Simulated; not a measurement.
The calculation used an electronic-structure code, DFT PBE, scalar-relativistic, plane waves, PAW. All cells share a 420 eV cutoff and Γ-centred k meshes spaced at most about 0.3 Å⁻¹ (about 0.25 or finer for metals, 2π included). Spin is collinear.

All energies are static (0 K, no zero-point motion).

Question: Which of these relaxed structures of FeNi3 is the lowest in energy?
A. (parallel moments up to 2.7 μB) Space group P6/mmm (No. 191), hexagonal, a = 4.848 Å, c = 2.386 Å. Fe has 2 Fe at 2.39 Å and 6 Ni at 2.42 Å; around Ni lie 6 Ni at 2.39–2.42 Å and 2 Fe at 2.42 Å.
B. (parallel moments up to 2.8 μB) Space group I4/mmm (No. 139), tetragonal, a = 3.541 Å, c = 7.089 Å. Fe has 12 Ni at 2.50–2.51 Å; Ni on a site of symmetry 4/mmm has 4 Fe at 2.50 Å and 8 Ni at 2.51 Å; Ni on a site of symmetry -4m2 has 8 Ni at 2.50–2.51 Å and 4 Fe at 2.51 Å.
C. (parallel moments up to 2.8 μB) Space group Pm-3n (No. 223), cubic, a = 4.496 Å. Around Fe lie 12 Ni at 2.51 Å; Ni has 2 Ni at 2.25 Å, 4 Fe at 2.51 Å and 8 Ni at 2.75 Å.

Answer: B. The next of these, C, lies 129 meV/atom higher. Forms: B TiAl3 (D0_22) type, I4/mmm; C A15 type, Pm-3n; A P6/mmm. Counting all near atoms (those within 1.25 times the shortest distance at each site; a plus sign parts nearer from farther groups): B has Fe 12, Ni 12; C has Fe 12, Ni 2+12; A has Fe 8, Ni 8. Origin: A and C, invented; B, reached from a Materials Project cell. Shaken at random and relaxed again, B came back. The lowest form computed isn't among them: it has the Cu3Au (L1_2) type, space group Pm-3m (No. 221), 11.1 Å³/atom, is reached from a cell as deposited in COD and lies 17 meV/atom below the best shown.

Another magnetic order may lie lower. Cells without such a test can be saddle points. Some types were kept out of the candidates beforehand, so the set may lack a known form.
